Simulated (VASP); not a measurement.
Crystal: CuSi2P3.

```
CELL_PARAMETERS angstrom
3.53724 0.00000 0.00000
0.00000 3.91122 0.00000
0.00000 0.00000 9.98184
ATOMIC_POSITIONS crystal
Cu 0.00000 0.00000 0.98083
P 0.00000 0.50000 0.89668
P 0.00000 0.50000 0.36581
P 0.50000 0.00000 0.63574
Si 0.00000 0.00000 0.48750
Si 0.50000 0.50000 0.75844
```

The cell comes from a database or a generator and needn't be the stable form of this composition.

| Property | Result |
| --- | --- |
| Program | VASP 6.6.1 |
| Task | single point |
| Functional | PBE |
| Potentials or basis | VASP PAW PBE potentials, release 64 (Cu, P, Si) |
| Cutoff | 520 eV |
| k mesh | 8 × 7 × 3 |
| Occupations | fermi-dirac, width 0.05 eV |
| Spin | no spin polarisation |

On this cell: pressure -0.1 GPa; largest force 0.158 eV/Å; band gap on the k mesh none (metal or under the smearing width).

The same run follows on a disturbed copy (atoms moved at random, drawn with an rms of 0.05 Å):

```
Cu P Si
1.0
     3.53724    0.00000    0.00000
     0.00000    3.91122    0.00000
     0.00000    0.00000    9.98184
Cu P Si
1 3 2
Direct
  0.99532 0.99871 0.97969
  0.00961 0.50288 0.89521
  0.00456 0.51383 0.36473
  0.49518 0.99928 0.63670
  0.00531 0.99645 0.49265
  0.49059 0.50316 0.76496
```

Task: What changes?

Result: The energy (extrapolated to zero smearing) moves by +19.9 meV/atom; pressure 0.6 GPa; largest force 1.519 eV/Å; band gap on the k mesh none (metal or under the smearing width).

Forces in eV/Å, atoms in the order of the input:
```
Cu   0.032  0.272  0.034
P   -1.051 -0.276  1.035
P   -0.009 -0.481  0.289
P    0.323  0.162  0.548
Si  -0.317  0.421 -0.786
Si   1.023 -0.097 -1.119
```

Stress tensor (GPa, compression positive):
```
 1.92 -0.01 -0.95
-0.01 -1.20  0.97
-0.95  0.97  1.21
```

Caveats: this functional lacks dispersion, which binds the layers, so the pressure and a relaxed spacing across them are unreliable (some runs).

Of two timed runs behind this (PBE single point; inputs of 6 atoms), the shorter took 4.8 min of wall time and the longer 11 min, on one MPI rank of Intel Xeon Platinum 8175M (Skylake/Cascade Lake). Launch command: `mpirun -np 1 vasp_std > vasp.out`. The hosts were shared with other jobs, which can slow a run.
